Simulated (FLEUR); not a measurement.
**TiCo: equation of state with LDA**

TiCo:

```
Co Ti
1.0
     2.98611    0.00000    0.00000
     0.00000    2.98611    0.00000
     0.00000    0.00000    2.98611
Co Ti
1 1
Direct
  0.50000 0.50000 0.50000
  0.00000 0.00000 0.00000
```

The cell comes from a database or a generator and needn't be the stable form of this composition.

```
Program                  : FLEUR MaX-R8.1 (later development tree)
Task                     : equation of state
Functional               : LDA
Potentials or basis      : all-electron
Basis                    : FLAPW
Kmax                     : 4.47 1/bohr
k mesh                   : 9 × 9 × 9
Occupations              : fermi-dirac, width 0.05 eV
Spin                     : collinear spin, program default start
Gmax                     : 13.9 1/bohr
Muffin-tin radii         : Co 2.19, Ti 2.19 bohr
lmax                     : Co 9, Ti 9
lnonsphr                 : Co 9, Ti 9
Local orbitals a species : Co 5, Ti 5
```

| Quantity | Value |
| --- | --- |
| Equilibrium volume | 12.23 Å³/atom (rough: see the caveat) |
| Bulk modulus | 213 GPa (rough) |

Energy against volume, from the lowest point:
| volume (Å³/atom) | energy (meV/atom) |
| --- | --- |
| 12.515 | 0.00 |
| 12.781 | 10.92 |
| 13.313 | 50.16 |
| 13.846 | 108.46 |
| 14.112 | 143.43 |

Caveat: the minimum lies near or beyond the end of the volumes run.
